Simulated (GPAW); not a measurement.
# SnS2 (Berndtite-2T) (P-3m1) in GPAW: settings compared

Aim: see how the results for SnS2 (Berndtite-2T) move with the level of theory and the settings. Levels: PW91, PBE. Tasks: relaxation of cell and atoms, single point.

Everything below comes from runs of GPAW 26.7.0. Logs are shortened: lines on timing, memory, paths and dates and some standing lists are left out, and cuts for length are marked. The log counts tension as positive stress, the text compression.

**1. The crystal as given**

Symmetry: P-3m1, No. 164, trigonal system. The conventional cell has a = 3.639 Å, b = 3.639 Å, c = 5.868 Å, α = 90.00°, β = 90.00°, γ = 120.00°. Sn (site symmetry -3m) has 6 S at 2.56 Å as nearest neighbours. Around S (site symmetry 3m) lie 3 Sn at 2.56 Å.

**2. Relaxation of cell and atoms, PW91, target pressure 2 GPa, at which the enthalpy is minimised**

Contents of run.py:

```python
from ase.filters import FrechetCellFilter
from ase.io import read, write
from ase.optimize import BFGS
from ase.units import GPa
from gpaw import GPAW, PW, setup_paths

setup_paths.insert(0, '.')

atoms = read('POSCAR')

calc = GPAW(mode=PW(600),
            xc='GGA_X_PW91+GGA_C_PW91',
            kpts={'size': (6, 6, 3), 'gamma': True},
            occupations={'name': 'fermi-dirac', 'width': 0.05},
            nbands=24,
            convergence={'density': 1e-06, 'energy': 1e-06, 'eigenstates': 1e-10},
            maxiter=150,
            txt='gpaw.txt')
atoms.calc = calc
opt = BFGS(FrechetCellFilter(atoms, scalar_pressure=2 * GPa), trajectory='relax.traj', logfile='-')
done = opt.run(fmax=0.02, steps=60)
calc.write('gs.gpw')
write('result.traj', atoms)
print('Converged:', done)
print('Cell:', atoms.cell.cellpar().round(4))
print('Volume:', round(atoms.get_volume(), 4))
print(atoms.get_scaled_positions().round(5))
```

Contents of POSCAR:

```
SnS2
1.0
    3.6390000000      0.0000000000      0.0000000000
   -1.8195000000      3.1514664444      0.0000000000
    0.0000000000      0.0000000000      5.8680000000
Sn S
1 2
Direct
    0.0000000000      0.0000000000      0.0000000000
    0.6666666667      0.3333333333      0.7500000000
    0.3333333333      0.6666666667      0.2500000000
```

Potentials or basis: PAW data sets generated in the run's folder for this functional, pw.

Run with:

```sh
$ gpaw-setup -f GGA_X_PW91+GGA_C_PW91 S Sn
$ OMP_NUM_THREADS=1 python run.py
```

gpaw.txt:

```text
__  _  _
 | _ |_)|_||  |
 |__||  | ||/\| - 26.7.0

Input parameters:
  mode=PW(ecut=600.0),
  convergence={'density': 1e-06, 'energy': 1e-06, 'eigenstates': 1e-10},
  kpts=MonkhorstPack(size=(6, 6, 3), gamma=True),
  maxiter=150,
  nbands=24,
  occupations=Occupations(name='fermi-dirac', width=0.05),
  xc=XC(name='GGA_X_PW91+GGA_C_PW91')

Diagonalizing LCAO Hamiltonian
Converting LCAO to pw mode

            S

         S

       Sn

Atoms  # Å, Bohr magnetons
|   | symbol |         x |        y |        z |    initial magnetic moments |
|---|--------|-----------|----------|----------|-----------------------------|
| 0 |     Sn |  0.000000 | 0.000000 | 0.000000 | ( 0.0000,  0.0000,  0.0000) |
| 1 |      S |  1.819500 | 1.050489 | 4.401000 | ( 0.0000,  0.0000,  0.0000) |
| 2 |      S | -0.000000 | 2.100978 | 1.467000 | ( 0.0000,  0.0000,  0.0000) |

Unit cell  # Å
| periodic |         x |        y |        z |  lengths |     angles |
|----------|-----------|----------|----------|----------|------------|
|      yes |  3.639000 | 0.000000 | 0.000000 | 3.639000 |  90.000000 |
|      yes | -1.819500 | 3.151466 | 0.000000 | 3.639000 |  90.000000 |
|      yes |  0.000000 | 0.000000 | 5.868000 | 5.868000 | 120.000000 |

Number of symmetries: 12
Symmetry operations  # r_c * U_cc + t_c -> r_c
|    | kind |            matrix            |
|----|------|------------------------------|
|  0 |  σ   |  1, 1, 0,  0,-1, 0,  0, 0, 1 |
|  1 |  S6  |  1, 1, 0, -1, 0, 0,  0, 0,-1 |
|  2 |  E   |  1, 0, 0,  0, 1, 0,  0, 0, 1 |
|  3 |  C2  |  1, 0, 0, -1,-1, 0,  0, 0,-1 |
|  4 |  C2  |  0, 1, 0,  1, 0, 0,  0, 0,-1 |
|  5 |  C3  |  0, 1, 0, -1,-1, 0,  0, 0, 1 |
|  6 |  S6  |  0,-1, 0,  1, 1, 0,  0, 0,-1 |
|  7 |  σ   |  0,-1, 0, -1, 0, 0,  0, 0, 1 |
|  8 |  σ   | -1, 0, 0,  1, 1, 0,  0, 0, 1 |
[... 219 lines left out ...]
       Sn

Atoms  # Å, Bohr magnetons
|   | symbol |         x |         y |         z |    initial magnetic moments |
|---|--------|-----------|-----------|-----------|-----------------------------|
| 0 |     Sn |  0.000000 | -0.000000 | -0.000000 | ( 0.0000,  0.0000,  0.0000) |
| 1 |      S |  1.822108 |  1.051995 |  4.402839 | ( 0.0000,  0.0000,  0.0000) |
| 2 |      S | -0.000000 |  2.103989 |  1.471518 | ( 0.0000,  0.0000,  0.0000) |

Unit cell  # Å
| periodic |         x |         y |         z |  lengths |     angles |
|----------|-----------|-----------|-----------|----------|------------|
|      yes |  3.644216 | -0.000000 | -0.000000 | 3.644216 |  90.000000 |
|      yes | -1.822108 |  3.155984 |  0.000000 | 3.644216 |  90.000000 |
|      yes | -0.000000 |  0.000000 |  5.874358 | 5.874358 | 120.000000 |
[... 231 lines left out ...]
       Sn

Atoms  # Å, Bohr magnetons
|   | symbol |         x |         y |        z |    initial magnetic moments |
[... 245 lines left out ...]
Atoms  # Å, Bohr magnetons
|   | symbol |         x |         y |        z |    initial magnetic moments |
|---|--------|-----------|-----------|----------|-----------------------------|
| 0 |     Sn |  0.000000 | -0.000000 | 0.000000 | ( 0.0000,  0.0000,  0.0000) |
| 1 |      S |  1.830803 |  1.057015 | 4.408076 | ( 0.0000,  0.0000,  0.0000) |
| 2 |      S | -0.000000 |  2.114030 | 1.482616 | ( 0.0000,  0.0000,  0.0000) |

Unit cell  # Å
| periodic |         x |         y |         z |  lengths |     angles |
|----------|-----------|-----------|-----------|----------|------------|
|      yes |  3.661607 | -0.000000 | -0.000000 | 3.661607 |  90.000000 |
|      yes | -1.830803 |  3.171045 |  0.000000 | 3.661607 |  90.000000 |
|      yes | -0.000000 |  0.000000 |  5.890692 | 5.890692 | 120.000000 |
[... 149 lines left out ...]
SCF iterations
|iter     | |      energy | eigst |  dens |
|---------|-|-------------|-------|-------|
|iter:   1| |  -13.392903 | -3.69 |       |
|iter:   2| |  -13.392882 | -5.90 | -3.09 |
|iter:   3| |  -13.392797 | -5.65 | -3.13 |
|iter:   4| |  -13.392795 | -6.79 | -3.90 |
|iter:   5| |  -13.392795c| -7.75 | -4.29 |
|iter:   6| |  -13.392795c| -8.04 | -4.56 |
|iter:   7| |  -13.392795c| -9.07 | -5.14 |
|iter:   8| |  -13.392795c|-10.22c| -5.84 |
|iter:   9| |  -13.392795c|-11.10c| -6.69c|

Converged in 9 steps
Energy contributions relative to reference atoms: (reference = -189759.431879)

Energy contributions:
  Kinetic:          21.034437
  Coulomb:         -19.378965
  Zero:              0.120062
  External:          0.000000
  Xc:              -15.168329
  Entropy:          -0.000000
  Spinorbit:         0.000000
  ----------------------------
  Free energy:     -13.392795
  Extrapolated:    -13.392795
[... 57 lines left out ...]
Atoms  # Å, Bohr magnetons
|   | symbol |         x |        y |        z |    initial magnetic moments |
|---|--------|-----------|----------|----------|-----------------------------|
| 0 |     Sn |  0.000000 | 0.000000 | 0.000000 | ( 0.0000,  0.0000,  0.0000) |
| 1 |      S |  1.835233 | 1.059572 | 4.408340 | ( 0.0000,  0.0000,  0.0000) |
| 2 |      S | -0.000000 | 2.119145 | 1.478134 | ( 0.0000,  0.0000,  0.0000) |

Unit cell  # Å
| periodic |         x |        y |        z |  lengths |     angles |
|----------|-----------|----------|----------|----------|------------|
|      yes |  3.670466 | 0.000000 | 0.000000 | 3.670466 |  90.000000 |
|      yes | -1.835233 | 3.178717 | 0.000000 | 3.670466 |  90.000000 |
|      yes | -0.000000 | 0.000000 | 5.886474 | 5.886474 | 120.000000 |

Number of symmetries: 12
Symmetry operations  # r_c * U_cc + t_c -> r_c
|    | kind |            matrix            |
|----|------|------------------------------|
|  0 |  σ   |  1, 1, 0,  0,-1, 0,  0, 0, 1 |
|  1 |  S6  |  1, 1, 0, -1, 0, 0,  0, 0,-1 |
|  2 |  E   |  1, 0, 0,  0, 1, 0,  0, 0, 1 |
|  3 |  C2  |  1, 0, 0, -1,-1, 0,  0, 0,-1 |
|  4 |  C2  |  0, 1, 0,  1, 0, 0,  0, 0,-1 |
|  5 |  C3  |  0, 1, 0, -1,-1, 0,  0, 0, 1 |
|  6 |  S6  |  0,-1, 0,  1, 1, 0,  0, 0,-1 |
|  7 |  σ   |  0,-1, 0, -1, 0, 0,  0, 0, 1 |
|  8 |  σ   | -1, 0, 0,  1, 1, 0,  0, 0, 1 |
[... 381 lines left out ...]
SCF iterations
|iter     | |      energy | eigst |  dens |
|---------|-|-------------|-------|-------|
|iter:   1| |  -13.400340 | -2.90 |       |
|iter:   2| |  -13.399513 | -5.31 | -2.45 |
|iter:   3| |  -13.397523 | -4.05 | -2.52 |
|iter:   4| |  -13.397517 | -5.96 | -3.48 |
|iter:   5| |  -13.397517c| -7.24 | -3.75 |
|iter:   6| |  -13.397517c| -7.89 | -4.15 |
|iter:   7| |  -13.397517c| -9.39 | -5.09 |
|iter:   8| |  -13.397517c|-10.45c| -5.67 |
|iter:   9| |  -13.397517c|-10.69c| -6.47c|

Converged in 9 steps
Energy contributions relative to reference atoms: (reference = -189759.431879)

Energy contributions:
  Kinetic:          20.786874
  Coulomb:         -19.186404
  Zero:              0.120470
  External:          0.000000
  Xc:              -15.118457
  Entropy:          -0.000000
  Spinorbit:         0.000000
  ----------------------------
  Free energy:     -13.397518
  Extrapolated:    -13.397517
[... 42 lines left out ...]
Forces  # eV/Ang
|        x |       y |        z |
|----------|---------|----------|
| -0.00000 | 0.00000 |  0.00000 |  # Sn   0
| -0.00000 | 0.00000 |  0.01112 |  # S    1
|  0.00000 | 0.00000 | -0.01112 |  # S    2

# Writing to gs.gpw (mode='')
```

Wall time 83 s (1 thread of INTEL XEON PLATINUM 8581C at 2.10GHz (Emerald Rapids), shared host); peak memory 0.25 GiB.

What came out:

```
Free energy                                            : -13.3975 eV
Relaxed volume                                         : 22.90 Å³/atom
Relaxed cell                                           : a = 3.672 Å, b = 3.672 Å, c = 5.884 Å, α = 90.00°, β = 90.00°, γ = 120.00°
Space group after relaxing (to 0.05 Å)                 : P-3m1 (No. 164)
Energy change on relaxing (the enthalpy is what falls) : -9.3 meV/atom
Ionic steps                                            : 6
Pressure after relaxing                                : 1.9 GPa
Largest force after relaxing                           : 0.011 eV/Å
Band gap on the k mesh                                 : 1.34 eV, indirect (least direct gap 1.74 eV)
```

Forces on the atoms (eV/Å):
```
Sn   0.000  0.000  0.000
S    0.000  0.000  0.011
S    0.000  0.000 -0.011
```

Step by step:
```tsv
step	energy change (eV)	largest force (eV/Å)	pressure (GPa)	volume (Å³)
1	0.0000	0.2048	3.97	67.30
2	-0.0074	0.1337	3.48	67.56
3	-0.0220	0.0472	2.18	68.33
4	-0.0231	0.0506	2.11	68.40
5	-0.0274	0.0328	1.90	68.68
6	-0.0279	0.0111	1.94	68.71
```

Final structure:
```cif
data_structure
_symmetry_space_group_name_H-M 'P 1'
_symmetry_Int_Tables_number 1
_cell_length_a 3.6721
_cell_length_b 3.6721
_cell_length_c 5.8835
_cell_angle_alpha 90.000
_cell_angle_beta 90.000
_cell_angle_gamma 120.000
_cell_volume 68.71
loop_
_atom_site_label
_atom_site_type_symbol
_atom_site_fract_x
_atom_site_fract_y
_atom_site_fract_z
_atom_site_occupancy
Sn1 Sn 0.00000 0.00000 0.00000 1
S1 S 0.66667 0.33333 0.74920 1
S2 S 0.33333 0.66667 0.25080 1
```

Levels at points of the mesh, in eV from the valence-band top:
```tsv
k point	band 10	band 11	band 12	band 13	band 14	band 15	band 16	band 17
(0.00, 0.00, 0.00)	-0.68	-0.41	-0.41	0.00	1.74	3.56	5.32	5.32
(0.50, 0.50, 0.00)	-2.71	-2.55	-1.04	-0.32	1.64	4.39	5.92	6.00
```

Caveat: the real-space grid changes only in steps as the cell moves; spin-orbit coupling is left out, which moves the levels of the heavy elements; an odd mesh through Γ misses points on the zone boundary, where band edges often lie; this functional lacks dispersion, which binds the layers, so the pressure and a relaxed spacing across them are unreliable.

[end of part 1 of 2]
